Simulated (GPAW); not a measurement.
TePd in GPAW: convergence with plane-wave cutoff (eV)

Input of the first run (plane-wave cutoff (eV) 200); the others differ in this setting and in those tied to it:

The input run.py:

```python
from ase import Atoms
from ase.dft.bandgap import bandgap
from ase.io import write
from ase.units import GPa
from gpaw import GPAW, PW, setup_paths

setup_paths.insert(0, '.')

atoms = Atoms(['Te', 'Te', 'Pd', 'Pd'],
              cell=[[4.1521, 0.0, 0.0],
                    [-2.07605, 3.5958240791, 0.0],
                    [0.0, 0.0, 5.6719]],
              scaled_positions=[[0.6666666667, 0.3333333333, 0.75],
                                [0.3333333333, 0.6666666667, 0.25],
                                [0.0, 0.0, 0.5],
                                [0.0, 0.0, 0.0]],
              pbc=True)

calc = GPAW(mode=PW(200),
            xc='PBEsol',
            kpts={'size': (5, 5, 3), 'gamma': True},
            occupations={'name': 'fermi-dirac', 'width': 0.05},
            nbands=39,
            convergence={'density': 1e-05, 'energy': 1e-05},
            maxiter=100,
            txt='gpaw.txt')
atoms.calc = calc
energy = atoms.get_potential_energy()
forces = atoms.get_forces()
stress = atoms.get_stress()
calc.write('gs.gpw')
write('result.traj', atoms)
print(f'Energy: {energy:.6f} eV')
print('Forces (eV/A):')
print(forces.round(4))
print('Stress (GPa):', (stress / GPa).round(3))
print('Fermi level:', round(calc.get_fermi_level(), 4), 'eV')
print(f'Gap: {bandgap(calc)[0]:.4f} eV, direct: {bandgap(calc, direct=True)[0]:.4f} eV')
```

Potentials or basis: PAW data sets generated in the run's folder for this functional, pw.

Launch:

```sh
$ gpaw-setup -f PBEsol Pd Te
$ OMP_NUM_THREADS=1 python run.py
```

Hardware: 1 thread of Arm Neoverse V1 (shared host).

The values tried are 200, 250, 300, 350, 400, 500, 600, 800, 1000, loosest first. From which on does the pressure stay within 0.1 GPa of the tightest run that finished?

From 600 on.

| plane-wave cutoff (eV) | energy less the tightest run, at zero smearing (meV/atom) | pressure (GPa) | SCF cycles | CPU time (s) | peak memory (GiB) |
| --- | --- | --- | --- | --- | --- |
| 200 | 343.26 | -4.05 | 11 | 13 | 0.13 |
| 250 | 264.17 | -3.60 | 11 | 16 | 0.14 |
| 300 | 157.98 | -4.47 | 11 | 20 | 0.14 |
| 350 | 71.79 | -3.54 | 11 | 21 | 0.15 |
| 400 | 26.58 | -2.39 | 11 | 22 | 0.16 |
| 500 | 2.25 | -1.40 | 11 | 33 | 0.17 |
| 600 | 0.10 | -1.27 | 11 | 38 | 0.19 |
| 800 | -0.02 | -1.26 | 11 | 53 | 0.23 |
| 1000 | 0.00 | -1.26 | 11 | 61 | 0.27 |

Against the tightest run, the energy stays within 1 meV/atom from 600 on. The tightest run that finished is the yardstick and may itself not be fully converged.

Caveat, for the tightest run too: the k mesh is coarse (spacing up to 0.37 Å⁻¹), so the values aren't converged. The run has no spin-orbit coupling, so splittings on Te are missing.
